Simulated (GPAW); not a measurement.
Crystal: W2C.

```
W C
1.0
     3.07005    0.00000    0.00000
    -1.53502    2.65874    0.00000
     0.00000    0.00000    4.67843
W C
2 1
Direct
  0.66667 0.33333 0.25367
  0.33333 0.66667 0.74633
  0.00000 0.00000 0.00000
```

The cell comes from a database or a generator and needn't be the stable form of this composition.

| Property | Result |
| --- | --- |
| Program | GPAW 26.7.0 |
| Task | relaxation of cell and atoms |
| Functional | SCAN |
| Dispersion | D3(BJ) |
| Potentials or basis | GPAW PAW data sets (gpaw-data 1.2.1) |
| Cutoff | 800 eV |
| Basis | pw |
| k mesh | 5 × 5 × 3 |
| Occupations | fermi-dirac, width 0.05 eV |
| Spin | no spin polarisation |
| Hubbard terms | W d U = 3 eV |

At the start: pressure -7.8 GPa; volume 12.73 Å³/atom.

Where does the relaxation end?

Over 8 steps the energy falls by 6.8 meV/atom and the volume is 12.44 Å³/atom (-2.3 %); space group P-3m1 (No. 164, to 0.05 Å).

The path:
```tsv
step	energy change (eV)	largest force (eV/Å)	pressure (GPa)	volume (Å³)
1	0.0000	0.1739	-7.82	38.19
2	-0.0132	0.0027	-4.68	37.85
3	-0.0197	0.1348	-0.09	37.36
4	-0.0201	0.0698	0.11	37.32
5	-0.0203	0.0225	0.13	37.30
6	-0.0203	0.0335	0.10	37.30
7	-0.0204	0.0267	0.01	37.31
8	-0.0204	0.0086	0.00	37.31
```

Final structure:
```
W C
1.0
     3.03859    0.00000    0.00000
    -1.51930    2.63150    0.00000
     0.00000    0.00000    4.66623
W C
2 1
Cartesian
  1.5193 0.8772 1.1851
  0.0000 1.7543 3.4811
  0.0000 0.0000 0.0000
```

Caveat: the k mesh is coarse (spacing up to 0.47 Å⁻¹), so the values aren't converged; the real-space grid changes only in steps as the cell moves; the PAW data sets were made with another functional, which shifts forces and pressure a little; U without spin polarisation on a metal has little footing; pairwise dispersion overbinds metals, which lowers pressure and volume; the U is typed as a test and isn't derived for this compound.

The SCAN+D3(BJ)+U cell relaxation behind this (3 atoms in its input) took 9.1 min of wall time on one thread of Arm Neoverse V1. The host was shared with other jobs, which can slow a run.
